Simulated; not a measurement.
ZrN: strain energy, fitted

ZrN, Fm-3m, a = 4.595 Å. The program: PBE, PAW, 420 eV, Γ-centred 16×16×12 mesh on 4 atoms, Gaussian smearing 0.10 eV; no spin polarisation. Series: strain along c alone, the other axes held, atoms fixed by symmetry; x is the strain in per cent. The axes a, b, c are those of the computed cell (3.249, 3.249, 4.595 Å), along [1 1 0], [-1 1 0], [0 0 1] of the cell named above. y is the free energy over the unstrained cell, V0 = 12.124 Å³/atom.

```tsv
x (%)	y (meV/atom)
-4.5	?
-3.0	20.39
-1.5	4.68
0.0	0.00
1.5	4.59
3.0	16.68
4.5	34.71
```

**Question.** Fit y = c2 x² + c3 x³ to the other rows, turn c2 into a modulus, and predict the missing energy.

**Answer.** Least squares on the rows shown. y = 2.0489 x² − 0.073406 x³. In eV per unit strain² c2 is 20.49; this is C33 with relaxed ions (E = ½ C33 V0 ε²): 2 × 20.49 × 160.2 / (12.124) = 541 GPa. The unstrained cell keeps some stress along the strain, worth a slope of 0.16 meV/atom per %, which the form leaves out. At x = -4.5 the fit asked for gives 48.18 meV/atom. The run gave 49.12 meV/atom, so the fit is 0.94 meV/atom too low, 1.9 % of the span of the series, against an rms of 0.17 meV/atom on the fitted rows. The row lies outside the fitted range. With a term in x⁴ added, a fit to the same known rows predicts 47.15 meV/atom, further off still.

Cost: 7 runs of about 1.1 core-minutes in all, on Intel Xeon Platinum 8488C (Sapphire Rapids) (shared hosts).